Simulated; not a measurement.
The system is Al2O3.

```xyz
10
Lattice="4.8356 -2.7522 0.0000 4.8356 2.7522 0.0000 0.0000 0.0000 4.9245" Properties=species:S:1:pos:R:3 pbc="T T T"
Al    1.6262    0.8834    4.5885
Al    8.0449    0.8834    4.5885
Al    1.6262   -0.8834    2.1263
Al    8.0449   -0.8834    2.1263
O     4.8356    1.5462    2.4088
O     2.1384    0.6608    2.8933
O     7.5327    0.6608    2.8933
O     2.1384   -0.6608    0.4310
O     7.5327   -0.6608    0.4310
O     4.8356   -1.5462    4.8711
```

Measurements of this composition are mostly on another form, of space group No. 167.

Program: an electronic-structure code. Alike in all runs: potentials or basis built-in PAW; no spin polarisation; cell as given; smearing fermi-dirac 0.05 eV. Hardware: 4 threads of Arm Neoverse V2, on a shared host.

**Question.** Order these runs on this cell by their wall time, lowest first.
A. task band structure; level r2SCAN; k mesh 6 × 6 × 6; cutoff (eV) 500; points for each segment of the path 10; mesh quality not flagged
B. task single point; level PBE; k mesh 3 × 3 × 3; cutoff (eV) 420; mesh quality coarse
C. task single point; level PBE; k mesh 6 × 6 × 6; cutoff (eV) 250; mesh quality not flagged

**Answer.** B (0.96 s), C (2.6 s), A (28 s).

Caveats: some runs use coarse meshes; the cutoff lies under the one recommended for these potentials (some runs).
